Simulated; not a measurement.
Two runs on CsI

The cell is the one relaxed in the Materials Project (mp-1056920), not relaxed further here; entries there can be hypothetical.

First run: DFT, r2SCAN, all-electron LAPW, scalar-relativistic.

Command: `dft run input.yaml --threads 1 --pin off --max-ram 2048MiB --backend cpu --events-out ev --progress --plain --runs-dir out` The run took 7 s on 1 thread of Intel(R) Xeon(R) 6975P-C (Granite Rapids), on a shared host, peak memory 0.45 GiB.

```yaml
crystal:
  lattice:
    - [4.665212, 0.0, 0.0]
    - [0.0, 4.665212, 0.0]
    - [0.0, 0.0, 4.665212]
  atoms:
    - { symbol: Cs, position: [0.0, 0.0, 0.0] }
    - { symbol: I, position: [0.5, 0.5, 0.5] }
kpoints:
  mp_grid: { grid: [10, 10, 10] }
scf:
  occupations: { method: fermi_dirac, width: 0.02 }
hamiltonian:
  xc: r2scan
  pseudopotentials: { kind: all_electron, lapw: { basis_error: 0.001 } }
output:
  forces: true
  stress: true
  eigenvalues: true
```

Result: converged; pressure -0.39 GPa; gap on the k mesh 4.39 eV; 8 SCF iterations.

No spin–orbit coupling, which matters for the heavy atoms here.

A second run of a changed input logged this at its end:

```
Error: YAML parse error: `scf.occupations.method` is required: fixed only where the cell keeps a band gap throughout the run, explicit beside scf.occupations.values (under evaluate: without them), else a smearing such as fermi_dirac (scf.occupations.width is optional; its entry in the input reference gives the default)
```

Task: What was wrong with the input?

Result: No occupation method, by this change (others could give a like log):
```diff
@@ -10,5 +10,5 @@
   mp_grid: { grid: [10, 10, 10] }
 scf:
-  occupations: { method: fermi_dirac, width: 0.02 }
+  max_iter: 80
 hamiltonian:
   xc: r2scan
```
